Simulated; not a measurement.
**Two states of GdCu$_{2}$Si$_{2}$**

```
Cu Si Gd
1.0
    -1.95002    1.95002    4.96852
     1.95002   -1.95002    4.96852
     1.95002    1.95002   -4.96852
Cu Si Gd
2 2 1
Direct
  0.75000 0.25000 0.50000
  0.25000 0.75000 0.50000
  0.36800 0.36800 0.00000
  0.63200 0.63200 0.00000
  0.00000 0.00000 0.00000
```

Single point with PBE. Cutoff 420 eV, PAW datasets, 6×6×6 Γ-centred k mesh, fermi-dirac filling (width 0.1 eV).

State A: no moments (no spin polarisation). State B: Gd5 up (collinear spin).

Task: Compare the two self-consistent states.

Result: State B is lower by 1511.0 meV an atom at zero smearing; in free energy at this smearing B lies -1431.5 meV an atom from A.

| state | free energy (meV/atom) | largest moment in a small sphere (μB) | net moment (μB/cell) | gap on mesh (eV) | pressure (GPa) | largest force (eV/Å) |
| --- | --- | --- | --- | --- | --- | --- |
| A | 1431.5 | 0.00 | 0.00 | metal | 9.8 | 2.26 |
| B | 0.0 | 6.97 | 7.01 | metal | 10.2 | 2.30 |

Origin: a database entry at a rescaled volume. Caveats: forces this large suggest misplaced atoms in the database entry; the k mesh is coarse if the cell is a metal; atoms or cell far from equilibrium; f shells without a U or exact exchange are poorly placed; open f shell without moments.

Cost: of two timed runs behind this (inputs of 5 atoms), the shorter took 52 s of wall time and the longer 3 min, on one thread (processor not recorded). The program was a development build.
